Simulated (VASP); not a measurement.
The system is SiO2.

```
Si O
1.0
     4.94479    0.00000    0.00000
    -2.47240    4.28232    0.00000
     0.00000    0.00000    5.43951
Si O
3 6
Direct
  0.53075 0.00000 0.33333
  0.00000 0.53075 0.66667
  0.46925 0.46925 0.00000
  0.41256 0.14393 0.11779
  0.85607 0.26863 0.45113
  0.73137 0.58744 0.78446
  0.14393 0.41256 0.88221
  0.26863 0.85607 0.54887
  0.58744 0.73137 0.21554
```

Base run:

- Program: VASP 6.6.1
- Functional: TB-mBJ
- Potentials or basis: VASP PAW PBE potentials, release 64 (Si, O)
- Cutoff: 520 eV
- k mesh: 6 × 6 × 4
- Occupations: gaussian, width 0.02 eV
- Spin: no spin polarisation

Its results: band gap on the k mesh 8.40 eV, indirect (least direct gap 8.62 eV).

The run is repeated on the same cell with these changes: functional from TB-mBJ to r2SCAN. What comes out?

Band gap on the k mesh 6.49 eV, indirect (least direct gap 6.79 eV).

Caveats: the cell was measured hot, at 923 K.

Wall time of the runs with 9 atoms in the input: TB-mBJ band structure, 11 min; r2SCAN band structure, 16 min. They ran on one MPI rank of AMD EPYC 9R14 (Zen 4). Launch command: `mpirun -np 1 vasp_std > vasp.out`. Each time covers all that its run computed. The hosts were shared, so the times are rough.
